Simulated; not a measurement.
# BiAu2 (Maldonite) (Fd-3m): relaxation of cell and atoms with PBEsol

Aim: the relaxation of cell and atoms of BiAu2 (Maldonite) with PBEsol.

Program: an electronic-structure code. These are calculated values, not measurements. Logs are shortened: lines on timing, memory, paths and dates and some standing lists are left out, and cuts for length are marked.

### 1 Starting point

The structure is cubic, space group Fd-3m (No. 227). Conventional cell: a = 7.942 Å, b = 7.942 Å, c = 7.942 Å, α = 90.00°, β = 90.00°, γ = 90.00°. Bi (site symmetry -43m) has 12 Au at 3.29 Å and 4 Bi at 3.44 Å as nearest neighbours. Around Au (site symmetry -3m) lie 6 Au at 2.81 Å.

### 2 Relaxation of cell and atoms, PBEsol

input.yaml reads:

```yaml
crystal:
  lattice:
    - [0.0, 3.971, 3.971]
    - [3.971, 0.0, 3.971]
    - [3.971, 3.971, 0.0]
  atoms:
    - { symbol: Bi, position: [0.75, 0.75, 0.75] }
    - { symbol: Bi, position: [0.5, 0.5, 0.5] }
    - { symbol: Au, position: [0.125, 0.625, 0.125] }
    - { symbol: Au, position: [0.125, 0.125, 0.625] }
    - { symbol: Au, position: [0.625, 0.125, 0.125] }
    - { symbol: Au, position: [0.125, 0.125, 0.125] }
hamiltonian:
  xc: pbesol
  pseudopotentials: { kind: paw }
kpoints:
  mp_grid: { grid: [6, 6, 6] }
scf:
  occupations: { method: fermi_dirac, width: 0.05 }
output:
  forces: true
  stress: true
  eigenvalues: true
relax:
  f_tol: 0.01
  max_steps: 40
  cell: { stress_tol: 0.05 }
```

Potentials or basis: built-in PAW.

Launch:

```sh
$ dft run input.yaml --threads 2 --pin off --max-ram 5632MiB --backend cpu --events-out ev --progress --plain --runs-dir out
```

Standard output:

```text
Warning: RAYON_NUM_THREADS=2 ignored (pool sized by the plan → 2); use --threads N
Engine: dft, x86_64-unknown-linux-gnu
Pseudopotentials: kind: paw
Pseudopotential: Bi, paw, valence charge 15, recommended cutoff 420 eV (normal), Bi.paw
Pseudopotential: Au, paw, valence charge 19, recommended cutoff 420 eV (normal), Au.paw
Functional definition: PBEsol
  exchange = pbesol_x
  correlation = pbesol_c
Crystal: 6 atoms, lattice volume = 125.236 Å³
Basis set: ecut = 420 eV, 2445 PW (Γ), exchange–correlation on 80×80×80 points (8 copies of the dense FFT grid, shifted against one another)
Bands: 64, of which v1, the nominal top of the filled ones, is band 53 counted from 1 (52 counted from 0)
Symmetry: 48 space group operations
Space group: Fd-3m (ITA 227), of the structure as read, at distance tolerance 5.0e-5 Å
k-points: 16 of 216
Non-local potential: Bi, projectors of the file, l = 0: 2, l = 1: 2, l = 2: 2, l = 3: 2
Non-local potential: Au, projectors of the file, l = 0: 3, l = 1: 2, l = 2: 2, l = 3: 1
PAW form: soft (Blöchl's): semilocal exchange-correlation on the pseudo side does not see the compensation charge
PAW frozen core: Bi, regenerated for the run's functional, and the local potential with it (the file was generated under x = pbe(κ = 0.804, μ = 0.2195149727645171), c = pbe(β = 0.06672455060314922))
PAW frozen core: Au, regenerated for the run's functional, and the local potential with it (the file was generated under x = pbe(κ = 0.804, μ = 0.2195149727645171), c = pbe(β = 0.06672455060314922))
PAW one-centre angular grid: Bi, 590 points (default); XC on 64 Gauss nodes
PAW one-centre angular grid: Au, 590 points (default); XC on 64 Gauss nodes
Initial density: superposition of atomic densities (neutral atoms: chi_scale 0, normalization atom), corrected by the library's trained network
Initial wavefunctions: pseudopotential atomic-orbital guess
Functional: x = pbesol(κ = 0.804, μ = 0.12345679012345678), c = pbesol(β = 0.046)
SCF iter   1: F=—  HF=-76512.757054 eV  |F-HF|=—  |Δ(HF+E_count)|=         —  Δρ=5.30e-3  dr2=3.03e-2  ethr=1.77e-3  ⟨swp⟩=5.9  Hψ=3717  notcnv=0  defer=15
preconditioner: auto → Kerker (q_TF=auto, 2.654 Å⁻¹)  [metal: Δε(μ)=0.146 eV  Ē_g=14.045 eV  σ=0.050 eV  W_gap=0.45  n_scr=50 (ndim 8)  ℏωp=28.5 eV  f_vac=0.000  D(μ)=1.94/eV (n_scr^D=14)]
SCF iter   2: F=—  HF=-76512.750801 eV  |F-HF|=—  |Δ(HF+E_count)|=   6.25e-3  Δρ=2.26e-3  dr2=5.29e-3  ethr=2.85e-5  ⟨swp⟩=2.5  Hψ=1700  notcnv=0  defer=49
SCF iter   3: F=—  HF=-76512.749217 eV  |F-HF|=—  |Δ(HF+E_count)|=   1.58e-3  Δρ=6.34e-4  dr2=8.57e-4  ethr=4.99e-6  ⟨swp⟩=2.0  Hψ=1309  notcnv=0  defer=49
SCF iter   4: F=—  HF=-76512.748978 eV  |F-HF|=—  |Δ(HF+E_count)|=   2.39e-4  Δρ=1.38e-4  dr2=9.22e-5  ethr=8.09e-7  ⟨swp⟩=2.1  Hψ=1412  notcnv=0  defer=49
SCF iter   5: F=—  HF=-76512.748998 eV  |F-HF|=—  |Δ(HF+E_count)|=   1.98e-5  Δρ=4.02e-5  dr2=1.21e-6  ethr=8.70e-8  ⟨swp⟩=2.0  Hψ=1362  notcnv=0  defer=49
SCF iter   6: F=-76512.748998 eV  HF=-76512.748998 eV  |F-HF|=2.22e-8  |Δ(HF+E_count)|=   3.20e-7  Δρ=8.89e-6  dr2=6.33e-8  ethr=9.43e-11  ⟨swp⟩=10.3  Hψ=5513  notcnv=0
SCF 1 converged in 6 iterations: F = -76512.748998 eV  dr2 = 6.33e-8
relax step   1: F+E_penalty+E_count = -76512.74899761 eV  Δ(F+E_penalty+E_count) = +0.000e0 eV  max|allowed force component| = 2.159e-17 eV/Å  Δτ_max = 0.0000 Å  P = +0.162 GPa  Ω = 125.236 Å³  (6 SCF iters, dr2 threshold 1.00e-7 eV, accepted)
Crystal: 6 atoms, lattice volume = 125.661 Å³
Initial density: handed on by an earlier stage of this run
Initial wavefunctions: those handed on with the density
iter 1 solved again at ethr=2.73e-7 eV; its pass at ethr=3.10e-3 eV (dr2=2.89e-4 eV) is discarded
SCF iter   1: F=—  HF=-76512.748871 eV  |F-HF|=—  |Δ(HF+E_count)|=         —  Δρ=3.50e-4  dr2=3.69e-4  ethr=2.73e-7  ⟨swp⟩=2.4  Hψ=3976  notcnv=0
preconditioner: auto → Kerker (q_TF=auto, 2.652 Å⁻¹)  [metal: Δε(μ)=0.134 eV  Ē_g=14.052 eV  σ=0.050 eV  W_gap=0.46  n_scr=50 (ndim 8)  ℏωp=28.5 eV  f_vac=0.000  D(μ)=2.01/eV (n_scr^D=14)]
SCF iter   2: F=—  HF=-76512.748793 eV  |F-HF|=—  |Δ(HF+E_count)|=   7.71e-5  Δρ=1.63e-4  dr2=9.28e-5  ethr=2.73e-7  ⟨swp⟩=1.9  Hψ=1201  notcnv=0
[... 24 lines left out ...]
SCF iter   3: F=—  HF=-76512.749072 eV  |F-HF|=—  |Δ(HF+E_count)|=  1.46e-11  Δρ=4.62e-7  dr2=6.32e-11  ethr=1.00e-12  ⟨swp⟩=1.0  Hψ=1024  notcnv=0
SCF iter   4: F=-76512.749072 eV  HF=-76512.749072 eV  |F-HF|=1.46e-11  |Δ(HF+E_count)|=    0.00e0  Δρ=3.53e-8  dr2=1.01e-12  ethr=1.00e-12  ⟨swp⟩=5.4  Hψ=3651  notcnv=0
SCF 4 converged in 4 iterations: F = -76512.749072 eV  dr2 = 1.01e-12
relax step   4: F+E_penalty+E_count = -76512.74907221 eV  Δ(F+E_penalty+E_count) = -3.687e-5 eV  max|allowed force component| = 8.635e-17 eV/Å  Δτ_max = 0.0000 Å  P = -0.001 GPa  Ω = 125.402 Å³  stress off target by 9.07e-4 GPa  SCF on the basis re-selected at this cell (its energy is not comparable with the rows above)  (4 SCF iters)
basis re-selected at this cell: Δ(F+E_penalty+E_count) = -3.687e-5 eV, ΔP = -0.000 GPa vs the last step (what re-selecting the basis moved, of the pressure what is left beyond the Pulay correction that the steps carried, after the strain that the cell walked since its last selection, with what the two solves' SCF thresholds leave and, on support functions, any second-order correction that the steps lacked; it is no measure of the basis error at this ecutwfc). This SCF's stress stands 9.07e-4 GPa from its target on what of the cell is left free (relax.cell.stress_tol is 5.00e-2 GPa) and its largest allowed force component is 8.64e-17 eV/Å (relax.f_tol is 1.00e-2 eV/Å): within both
SCF converged after 4 iterations
Free energy (F): -76512.749072 eV
Harris-Foulkes:  -76512.749072 eV  (|F-HF|=1.46e-11)
Internal energy: -76512.732781 eV  (E = F + TS)
E sigma→0 (E₀):  -76512.740927 eV
Entropy (-TS):   -0.016291 eV (-2.715 meV/atom)
Fermi energy:    16.985464 eV
--- Per-component energies (eV) ---
  E_band       = -1112.026247
  E_kinetic    = 3024.724146
  E_local      = -10956.017145  (includes V_loc(G=0)·N_el)
  E_nonlocal   = 1433.272839
  E_hartree    = 4401.977551
  E_xc         = -1210.086824
  E_vxc        = -1390.638691  (∫ρ·V_xc dr)
  E_paw        = -59279.999271  (= ΣΔE_a)
  E_vpaw       = -2027.327194  (= ΣTr[D̂ρ^β])
  E_aug_tail   = 0.004622  (compensation charges beyond the density's cutoff)
  E_ewald      = -13928.026120
  E_core_change = 1.417421  (= ΣΔE_core)
  E_smearing   = -0.016291  (= −TS)
  E_closure    = 0.000000  (closes the sum)
  Σ components = -76512.749072   (vs F -76512.749072, Δ=0.00e0)
--- Forces (eV/Å), atoms counted from 1 ---
  atom   1  Bi    -0.00000000     0.00000000     0.00000000
  atom   2  Bi     0.00000000    -0.00000000    -0.00000000
  atom   3  Au     0.00000000    -0.00000000    -0.00000000
  atom   4  Au     0.00000000    -0.00000000     0.00000000
  atom   5  Au     0.00000000    -0.00000000     0.00000000
  atom   6  Au     0.00000000    -0.00000000     0.00000000
  max |Σ_I F_I| component: 3.70e-17 eV/Å
--- Stress (GPa, compression-positive) ---
       -0.000907      -0.000000      -0.000000
       -0.000000      -0.000907      -0.000000
       -0.000000       0.000000      -0.000907
  P = ⅓ Tr σ = -0.0009 GPa (-0.009 kbar)
--- Band table (eV; the first three rows and the last of 16) ---
  k-point 0: bands = ["-88.5094", "-88.4972", "-88.4972", "-88.4972", "-40.0976", "-39.9617", "-39.9617", "-39.9617", "-39.9175", "-39.9175", "-39.8319", "-39.8319", "-39.8319", "-39.8225", "-39.8225", "-39.8225", "-5.9989", "-5.9989", "-5.9989", "-5.9799", "-5.9799", "-5.9091", "-5.9091", "-5.9027", "-5.9027", "-5.9027", "4.1108", "7.6309", "9.0046", "10.6913", "10.6913", "10.6913", "11.0110", "11.0110", "11.0110", "11.5320", "11.5320", "13.7708", "13.7708", "13.7708", "13.7974", "13.8954", "13.8954", "13.8954", "13.9503", "13.9503", "15.0340", "15.0340", "15.0340", "15.4659", "15.4659", "15.4659", "17.1136", "17.1136", "17.1136", "17.1959", "19.2128", "19.2128", "20.5626", "20.5626", "20.5626", "24.7363", "24.7363", "24.7363"]
  k-point 1: bands = ["-88.5088", "-88.4978", "-88.4972", "-88.4972", "-40.0870", "-39.9592", "-39.9572", "-39.9572", "-39.9148", "-39.9148", "-39.8378", "-39.8378", "-39.8359", "-39.8319", "-39.8239", "-39.8239", "-6.0024", "-6.0024", "-5.9964", "-5.9751", "-5.9751", "-5.9154", "-5.9154", "-5.9056", "-5.8976", "-5.8976", "4.2788", "7.3048", "9.1227", "10.7629", "10.8069", "10.8069", "11.1369", "11.1369", "11.3958", "11.6021", "11.6021", "12.8106", "13.5181", "13.5181", "13.7111", "13.7451", "13.7451", "13.7589", "13.8860", "13.8860", "14.7434", "14.7434", "15.3743", "15.4659", "15.6130", "15.6130", "16.5116", "16.9776", "16.9776", "18.1201", "19.2852", "19.2852", "21.5175", "21.5175", "21.7729", "23.5465", "24.4387", "24.4387"]
  k-point 2: bands = ["-88.5073", "-88.4993", "-88.4972", "-88.4972", "-40.0637", "-39.9489", "-39.9486", "-39.9486", "-39.9038", "-39.9038", "-39.8704", "-39.8566", "-39.8566", "-39.8319", "-39.8248", "-39.8248", "-6.0061", "-6.0061", "-5.9923", "-5.9691", "-5.9691", "-5.9218", "-5.9218", "-5.9107", "-5.8935", "-5.8935", "4.7211", "6.6761", "9.2632", "10.8246", "11.0564", "11.0564", "11.4532", "11.4532", "11.8568", "11.8884", "11.8884", "12.4380", "12.8596", "12.8596", "13.0983", "13.4561", "13.4561", "13.7354", "13.8664", "13.8664", "14.1781", "14.1781", "14.6796", "15.2995", "15.2995", "15.4657", "16.7333", "17.4471", "17.4471", "19.7426", "19.7426", "19.9994", "21.0050", "22.6133", "22.6133", "23.8657", "23.8657", "24.6193"]
  k-point 15: bands = ["-88.5033", "-88.5033", "-88.4972", "-88.4972", "-39.9986", "-39.9986", "-39.9194", "-39.9194", "-39.8939", "-39.8939", "-39.8858", "-39.8858", "-39.8586", "-39.8586", "-39.8357", "-39.8357", "-6.0154", "-6.0154", "-5.9650", "-5.9650", "-5.9454", "-5.9454", "-5.9328", "-5.9328", "-5.8841", "-5.8841", "5.7314", "5.7314", "10.0989", "10.0989", "11.4253", "11.4253", "11.6157", "11.6157", "11.7623", "11.7623", "12.3686", "12.3686", "12.4763", "12.4763", "13.0177", "13.0177", "13.1609", "13.1609", "13.6367", "13.6367", "13.8415", "13.8415", "14.2149", "14.2149", "15.7232", "15.7232", "17.1640", "17.1640", "20.0374", "20.0374", "20.3733", "20.3733", "22.2860", "22.2860", "23.7035", "23.7035", "24.8978", "24.8978"]
--- Relaxed structure (3 steps of the walk, 2 accepted, 1 SCFs on fresh bases) ---
  F+E_penalty+E_count = -76512.74907221 eV   max|allowed force component| = 8.635e-17 eV/Å   (the final SCF, on the basis selected at the relaxed cell)
  cell:  # Å, volume = 125.4020 Å³
    - [1.2738430082238976e-35, 3.972752611309603, 3.972752611309603]
    - [3.972752611309603, -1.1146126321959104e-35, 3.972752611309603]
    - [3.972752611309603, 3.972752611309603, -2.388455640419808e-35]
  atoms:
    - { symbol: Bi, position: [0.75, 0.75, 0.75] }
    - { symbol: Bi, position: [0.5, 0.5, 0.5] }
    - { symbol: Au, position: [0.125, 0.625, 0.125] }
    - { symbol: Au, position: [0.125, 0.125, 0.625] }
    - { symbol: Au, position: [0.625, 0.125, 0.125] }
    - { symbol: Au, position: [0.125, 0.125, 0.125] }
```

Run time: 8.3 s. Hardware: 2 threads of Intel Xeon 6975P-C (Granite Rapids), shared host; peak memory 0.53 GiB.

What came out:

```
Free energy                            : -76512.7491 eV
Relaxed volume                         : 20.90 Å³/atom
Relaxed cell                           : a = 5.618 Å, b = 5.618 Å, c = 5.618 Å, α = 60.00°, β = 60.00°, γ = 60.00°
Space group after relaxing (to 0.05 Å) : Fd-3m (No. 227)
Energy gained by relaxing              : 0.0 meV/atom
Ionic steps                            : 3
Pressure after relaxing                : 0.0 GPa
Band gap on the k mesh                 : none (metal or under the smearing width)
```

Final structure:
```cif
data_structure
_symmetry_space_group_name_H-M 'P 1'
_symmetry_Int_Tables_number 1
_cell_length_a 5.6183
_cell_length_b 5.6183
_cell_length_c 5.6183
_cell_angle_alpha 60.000
_cell_angle_beta 60.000
_cell_angle_gamma 60.000
_cell_volume 125.40
loop_
_atom_site_label
_atom_site_type_symbol
_atom_site_fract_x
_atom_site_fract_y
_atom_site_fract_z
_atom_site_occupancy
Bi1 Bi 0.75000 0.75000 0.75000 1
Bi2 Bi 0.50000 0.50000 0.50000 1
Au1 Au 0.12500 0.62500 0.12500 1
Au2 Au 0.12500 0.12500 0.62500 1
Au3 Au 0.62500 0.12500 0.12500 1
Au4 Au 0.12500 0.12500 0.12500 1
```

Levels at points of the mesh, in eV from the Fermi level:
```csv
k point,band 50,band 51,band 52,band 53,band 54,band 55,band 56,band 57
"(0.00, 0.00, 0.00)",-1.52,-1.52,-1.52,0.13,0.13,0.13,0.21,2.23
"(0.00, 0.00, -0.50)",-1.85,-1.85,-1.52,0.42,0.74,0.74,2.33,3.58
"(0.00, -0.50, -0.50)",-3.03,-1.35,-1.35,1.37,1.37,3.13,3.13,3.39
```

Caveat: the plane-wave basis is chosen anew once the cell has moved, so the energies of steps on either side of that aren't comparable; spin-orbit coupling is left out, which moves the levels of the heavy elements; the PAW data sets come from PBE, with cores solved anew for the run's functional, which leaves a small shift of forces and pressure.
